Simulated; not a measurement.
**How CuI answers to pressure**

```cif
data_structure
_symmetry_space_group_name_H-M 'P6_3mc'
_symmetry_Int_Tables_number 186
_cell_length_a 4.3100
_cell_length_b 4.3100
_cell_length_c 7.0900
_cell_angle_alpha 90.000
_cell_angle_beta 90.000
_cell_angle_gamma 120.000
_cell_volume 114.06
loop_
_atom_site_label
_atom_site_type_symbol
_atom_site_symmetry_multiplicity
_atom_site_Wyckoff_symbol
_atom_site_fract_x
_atom_site_fract_y
_atom_site_fract_z
_atom_site_occupancy
Cu1 Cu 2 b 0.33333 0.66667 0.00000 1
I1 I 2 b 0.33333 0.66667 0.38500 1
```

The runs use the primitive cell with vectors (4.310, 0.000, 0.000), (-2.155, 3.733, 0.000), (0.000, 0.000, 7.090) Å, to which the k mesh refers.

The cell comes from COD entry 9008867, which wasn't checked; take it as a given geometry.

Spin–orbit coupling is left out, though it moves levels of the heavy atoms by tenths of an eV or more.

Computed with an electronic-structure code, DFT, PBEsol, all-electron LAPW, scalar-relativistic.

Numerical set-up: a Γ-centred 11×11×6 k mesh, Fermi–Dirac smearing of 0.03 eV, basis error target 1 meV/atom, no spin polarisation.

The cell is scaled evenly with fractional coordinates held. Semilocal gaps are too small, but their slopes usually carry over better; a slope of a few tenths of an eV per unit of ln V is near zero and can change sign within a few per cent of volume.

```
V/V(cell)  P (GPa)  gap on the k mesh (eV)
   0.9400    -0.89                   1.158
   0.9600    -1.77                   1.100
   0.9800    -2.53                   1.045
   0.9900    -2.88                   1.019
   1.0000    -3.20                   0.994
   1.0100    -3.50                   0.969
   1.0200    -3.78                   0.946
   1.0400    -4.28                   0.900
```

(1) From the rows at 0.9900 and 1.0100, what is the bulk modulus at the cell's volume?

(2) What are the gap's volume deformation potential and pressure coefficient?

(3) Predict the row at V/V(cell) = 1.0600. How far is a linear estimate of P off?

Results:

(1) B = −ΔP/Δln V = −[(-3.50) − (-2.88)]/0.02000 = 31.0 GPa. This is the modulus at -3.20 GPa, not at zero pressure.

(2) dEg/dln V = (0.969 − 1.019)/0.02000 = -2.50 eV, and dEg/dP = −(dEg/dln V)/B = 81 meV/GPa: pressure widens the gap.

(3) P = -4.72 GPa, gap 0.858 eV. The linear estimate P(cell) − B ln(V/V(cell)) = -5.01 GPa misses by 0.29 GPa, since the modulus falls on expansion.

Run times: 9 timed runs behind this (inputs of 4 atoms) needed 3.4 to 5.4 min of wall time each (median 3.8 min), on one thread of Arm Neoverse V2. Launch command: `dft run input.yaml --threads 1 --pin off --max-ram 6144MiB --backend cpu --events-out ev --progress --plain --runs-dir out`. The hosts were shared, so the times are rough. The program was a development build.
